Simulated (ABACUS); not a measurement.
# LiAg (Pm-3m) in ABACUS: equation of state, part 2 of 2

ABACUS 3.10.1. The steps go on from the part before.

## 3. Equation of state, PBE, 15.26 Å³/atom (volume scaled by 0.96)

The input, INPUT:

```
INPUT_PARAMETERS
suffix              LiAg
calculation         scf
basis_type          pw
pseudo_dir          ./
symmetry            1
dft_functional      pbe
ecutwfc             82
pseudo_rcut         10
nspin               1
nbands              15
ks_solver           dav
smearing_method     fd
smearing_sigma      0.00367493
scf_thr             1e-08
scf_nmax            100
mixing_type         broyden
mixing_beta         0.7
cal_force           1
cal_stress          1
kpar                4
```

The input, STRU:

```
ATOMIC_SPECIES
Ag 107.8682 Ag.upf
Li 6.9400 Li.upf

LATTICE_CONSTANT
1.8897261246

LATTICE_VECTORS
3.1251839406 0.0000000000 0.0000000000
0.0000000000 3.1251839406 0.0000000000
0.0000000000 0.0000000000 3.1251839406

ATOMIC_POSITIONS
Direct

Ag
0.0
1
0.5000000000 0.5000000000 0.5000000000 1 1 1

Li
0.0
1
0.0000000000 0.0000000000 0.0000000000 1 1 1
```

The input, KPT:

```
K_POINTS
0
Gamma
8 8 8 0 0 0
```

Potentials or basis: PseudoDojo NC SR 0.4.1 PBE standard, plane waves.

Command:

```
> OMP_NUM_THREADS=1 mpirun -np 4 abacus > log
```

Wall time 4.8 s (4 MPI ranks of Intel Xeon Platinum 8488C (Sapphire Rapids), shared host); peak memory 0.32 GiB.

Results (log left out):

| Quantity | Value |
| --- | --- |
| Free energy | -4414.7829 eV |
| Pressure | 2.3 GPa |
| Band gap on the k mesh | none (metal or under the smearing width) |

## 4. Equation of state, PBE, 15.58 Å³/atom (volume scaled by 0.98)

INPUT is that of step 3.

STRU, as its differences from that of step 3:

```diff
@@ -8,5 +8,5 @@
 LATTICE_VECTORS
-3.1251839406 0.0000000000 0.0000000000
-0.0000000000 3.1251839406 0.0000000000
-0.0000000000 0.0000000000 3.1251839406
+3.1467376144 0.0000000000 0.0000000000
+0.0000000000 3.1467376144 0.0000000000
+0.0000000000 0.0000000000 3.1467376144
```

KPT is that of step 3.

Command:

```
> OMP_NUM_THREADS=1 mpirun -np 4 abacus > log
```

Run time: 4.8 s. Hardware: 4 MPI ranks of Intel Xeon Platinum 8488C (Sapphire Rapids), shared host; peak memory 0.32 GiB.

Results (log left out):

* Free energy: -4414.7902 eV
* Pressure: 1.2 GPa
* Band gap on the k mesh: none (metal or under the smearing width)

## 5. Equation of state, PBE, 15.90 Å³/atom

INPUT is that of step 4.

STRU, as its differences from that of step 4:

```diff
@@ -8,5 +8,5 @@
 LATTICE_VECTORS
-3.1467376144 0.0000000000 0.0000000000
-0.0000000000 3.1467376144 0.0000000000
-0.0000000000 0.0000000000 3.1467376144
+3.1680000000 0.0000000000 0.0000000000
+0.0000000000 3.1680000000 0.0000000000
+0.0000000000 0.0000000000 3.1680000000
```

KPT is that of step 4.

Potentials or basis: PseudoDojo NC SR 0.4.1 PBE standard, plane waves.

Command:

```
> OMP_NUM_THREADS=1 mpirun -np 4 abacus > log
```

running log:

```text
ABACUS v3.10.1

               Atomic-orbital Based Ab-initio Computation at UStc

 ------------------------------------------------------------------------------------

 READING GENERAL INFORMATION
                           global_out_dir = OUT.LiAg/
                           global_in_card = INPUT
                               pseudo_dir = ./
                              orbital_dir =
                                    DSIZE = 4
                                    GSIZE = 1

 READING UNITCELL INFORMATION
                                    ntype = 2
                  lattice constant (Bohr) = 1.88973
              lattice constant (Angstrom) = 1

 READING ATOM TYPE 1
                               atom label = Ag
                      L=0, number of zeta = 1
                      L=1, number of zeta = 1
                      L=2, number of zeta = 1
             number of atom for this type = 1

 READING ATOM TYPE 2
                               atom label = Li
                      L=0, number of zeta = 1
                      L=1, number of zeta = 1
                      L=2, number of zeta = 1
             number of atom for this type = 1

                        TOTAL ATOM NUMBER = 2
DIRECT COORDINATES
    atom                   x                   y                   z     mag                  vx                  vy                  vz
[... 340 lines left out ...]

 charge density convergence is achieved
 final etot is -4414.7933974 eV
 EFERMI = 10.139258758 eV

 STATE ENERGY(eV) AND OCCUPATIONS    NSPIN == 1
 1/9 kpoint (Cartesian) = 0.0000 0.0000 0.0000 (2721 pws)
       1       -81.9006     0.00390625
       2       -45.3532     0.00390625
       3       -45.3532     0.00390625
       4       -45.3532     0.00390625
       5       -35.5698     0.00390625
       6        4.14953     0.00390625
       7        4.93960     0.00390625
       8        4.93960     0.00390625
       9        6.32750     0.00390625
      10        6.32750     0.00390625
      11        6.32750     0.00390625
      12        17.0864    1.77854e-63
      13        17.0864    1.77854e-63
      14        17.0864    1.77854e-63
      15        21.7923        0.00000
[... 71 lines left out ...]
       2       -45.3570      0.0468750
       3       -45.3569      0.0468750
       4       -45.3526      0.0468750
       5       -35.5683      0.0468750
       6        4.55085      0.0468750
       7        5.05555      0.0468750
       8        5.10985      0.0468750
       9        6.16200      0.0468750
      10        6.23890      0.0468750
      11        6.26823      0.0468750
      12        15.4919    1.50922e-48
      13        16.4706    4.76135e-57
      14        17.7744    2.25167e-68
      15        22.4558        0.00000

[... levels at 3 further k points ...]

------------------------------------------------------------------------------------------
 TOTAL-FORCE (eV/Angstrom)
------------------------------------------------------------------------------------------
                       Ag1         0.0000000000         0.0000000000         0.0000000000
                       Li1         0.0000000000         0.0000000000         0.0000000000
------------------------------------------------------------------------------------------

----------------------------------------------------------------
 TOTAL-STRESS (KBAR)
----------------------------------------------------------------
         2.5489582861         0.0000000000        -0.0000000000
         0.0000000000         2.5489582861         0.0000000000
        -0.0000000000         0.0000000000         2.5489582861
----------------------------------------------------------------
 TOTAL-PRESSURE: 2.548958 KBAR

 --------------------------------------------
 !FINAL_ETOT_IS -4414.7933974362422305 eV
 --------------------------------------------
```

stdout:

```text
ABACUS
v3.10.1

               Atomic-orbital Based Ab-initio Computation at UStc

[... 36 lines left out ...]
----------------------------------------------------------------
 TOTAL-STRESS (KBAR)
----------------------------------------------------------------
         2.5489582861         0.0000000000        -0.0000000000
         0.0000000000         2.5489582861         0.0000000000
        -0.0000000000         0.0000000000         2.5489582861
----------------------------------------------------------------
 TOTAL-PRESSURE: 2.548958 KBAR
```

Run time: 5 s. Hardware: 4 MPI ranks of Intel Xeon Platinum 8488C (Sapphire Rapids), shared host; peak memory 0.32 GiB.

What came out:

```yaml
Free_energy: -4414.7934 eV
Pressure: 0.3 GPa
Band_gap_on_the_k_mesh: none (metal or under the smearing width)
```

## 6. Equation of state, PBE, 16.22 Å³/atom (volume scaled by 1.02)

INPUT is that of step 5.

STRU, as its differences from that of step 5:

```diff
@@ -8,5 +8,5 @@
 LATTICE_VECTORS
-3.1680000000 0.0000000000 0.0000000000
-0.0000000000 3.1680000000 0.0000000000
-0.0000000000 0.0000000000 3.1680000000
+3.1889807439 0.0000000000 0.0000000000
+0.0000000000 3.1889807439 0.0000000000
+0.0000000000 0.0000000000 3.1889807439
```

KPT is that of step 5.

Potentials or basis: PseudoDojo NC SR 0.4.1 PBE standard, plane waves.

Command:

```
> OMP_NUM_THREADS=1 mpirun -np 4 abacus > log
```

Wall time 4.8 s (4 MPI ranks of Intel Xeon Platinum 8488C (Sapphire Rapids), shared host); peak memory 0.32 GiB.

The run converged. Its results:

```
Free energy            : -4414.7931 eV
Pressure               : -0.6 GPa
Band gap on the k mesh : none (metal or under the smearing width)
```

## 7. Equation of state, PBE, 16.53 Å³/atom (volume scaled by 1.04)

INPUT is that of step 6.

STRU, as its differences from that of step 6:

```diff
@@ -8,5 +8,5 @@
 LATTICE_VECTORS
-3.1889807439 0.0000000000 0.0000000000
-0.0000000000 3.1889807439 0.0000000000
-0.0000000000 0.0000000000 3.1889807439
+3.2096889913 0.0000000000 0.0000000000
+0.0000000000 3.2096889913 0.0000000000
+0.0000000000 0.0000000000 3.2096889913
```

KPT is that of step 6.

Command:

```
> OMP_NUM_THREADS=1 mpirun -np 4 abacus > log
```

Run time: 5 s. Hardware: 4 MPI ranks of Intel Xeon Platinum 8488C (Sapphire Rapids), shared host; peak memory 0.32 GiB.

Results (log left out):

| Quantity | Value |
| --- | --- |
| Free energy | -4414.7896 eV |
| Pressure | -1.3 GPa |
| Band gap on the k mesh | none (metal or under the smearing width) |

## 8. Equation of state, PBE, 16.85 Å³/atom (volume scaled by 1.06)

INPUT is that of step 7.

STRU, as its differences from that of step 7:

```diff
@@ -8,5 +8,5 @@
 LATTICE_VECTORS
-3.2096889913 0.0000000000 0.0000000000
-0.0000000000 3.2096889913 0.0000000000
-0.0000000000 0.0000000000 3.2096889913
+3.2301334214 0.0000000000 0.0000000000
+0.0000000000 3.2301334214 0.0000000000
+0.0000000000 0.0000000000 3.2301334214
```

KPT is that of step 7.

Command:

```
> OMP_NUM_THREADS=1 mpirun -np 4 abacus > log
```

Run time: 5 s. Hardware: 4 MPI ranks of Intel Xeon Platinum 8488C (Sapphire Rapids), shared host; peak memory 0.32 GiB.

The run converged. Its results:

```yaml
Free_energy: -4414.7834 eV
Pressure: -2.0 GPa
Band_gap_on_the_k_mesh: none (metal or under the smearing width)
```

## 9. Equation of state, PBE

Potentials or basis: PseudoDojo NC SR 0.4.1 PBE standard, plane waves.

No new run: the results of the series are fitted here.

Results:

```yaml
Equilibrium_volume: 16.03 Å³/atom
Bulk_modulus: 43 GPa
Pressure_derivative_of_the_bulk_modulus: 4.7
```

Energy against volume, from the lowest point:
| volume (Å³/atom) | energy (meV/atom) |
| --- | --- |
| 14.944 | 11.05 |
| 15.261 | 5.22 |
| 15.579 | 1.62 |
| 15.897 | 0.00 |
| 16.215 | 0.14 |
| 16.533 | 1.88 |
| 16.851 | 5.01 |

PBE usually gives volumes a little too large and moduli too small. Zero-point motion and thermal expansion aren't in these numbers.
